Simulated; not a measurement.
**SrCd: enthalpy under pressure, worked through**

Computed with an electronic-structure code, DFT r2SCAN, scalar-relativistic, plane waves, PAW. Settings: 500 eV cutoff, 10×10×10 k-mesh, Gaussian smearing of 0.10 eV, no spin polarisation.

The relaxed crystal:

```xyz
2
Lattice="4.0441 0.0000 0.0000 0.0000 4.0441 0.0000 0.0000 0.0000 4.0441" Properties=species:S:1:pos:R:3 pbc="T T T"
Sr    2.0221    2.0221    2.0221
Cd    0.0000    0.0000    0.0000
```

Cell and atoms were relaxed at each target pressure within the start's symmetry (Pm-3m), at zero temperature; other phases can be more stable under pressure. H = E + PV with P the target; E is the free energy at the smearing used, whose derivative the pressure is, per atom and counted from zero pressure. The mesh named is that at zero pressure; some other pressures ran on another.

```
P (GPa) V (Å³/atom) E − E0 (meV) H − H0 (meV)
      0       33.070           0.0           0.0
      2       30.973          12.6         399.2
      5       28.750          59.8         957.0
     10       26.195         173.9        1808.9
     20       23.198         446.0        3341.8
     40       19.906        1040.1        6009.8
```

Thermodynamics gives dH/dP = V along a relaxed path. Integrate V over P by the trapezoid rule and compare with the computed enthalpies.

With 1 eV/Å³ = 160.22 GPa, each step adds the mean volume times ΔP / 160.22:
```
P (GPa)  ∫V dP (meV) H − H0 (meV) difference (meV)
      2        399.7         399.2               0.5
      5        958.9         957.0               1.8
     10       1816.2        1808.9               7.3
     20       3357.6        3341.8              15.8
     40       6047.9        6009.8              38.1
```

V(P) curves upward, so the trapezoid rule runs high; integrating a smooth curve through the same points (P as a polynomial of degree 4 in ln V) puts that excess at about 35.1 meV at 40 GPa, against the 38.1 meV found. What is left comes from the shape of V(P) between points this far apart, and from the mesh, the smearing and the stress tolerance.

At 40 GPa, how much of the enthalpy change is stored energy and how much is the PV term?

E rises by 1040 meV/atom and PV is 40 × 19.906 / 160.22 = 4970 meV/atom, so PV makes 83 % of ΔH. So between rival structures at high pressure a small difference in volume can outweigh the difference in energy: 1 % of this volume is worth 49.7 meV/atom at this pressure.

What bulk modulus do the lowest pressures give?

From the pressures that the runs reached, -1.92 GPa (36.014 Å³) and 2.01 GPa (30.973 Å³), B = −ΔP/Δln V = 3.93 / 0.1508 = 26 GPa, a mean over that range.

Time and hardware: 7 of the runs behind this (inputs of 2 atoms) needed 26 to 62 s of wall time each (median 41 s), on one thread of Arm Neoverse V1. Of these: r2SCAN cell relaxation, 39 s. Launch command: `dft run input.yaml --threads 1 --pin off --max-ram 2560MiB --backend cpu --events-out ev --progress --plain --runs-dir out`. The hosts were shared with other jobs. The program was a development build.
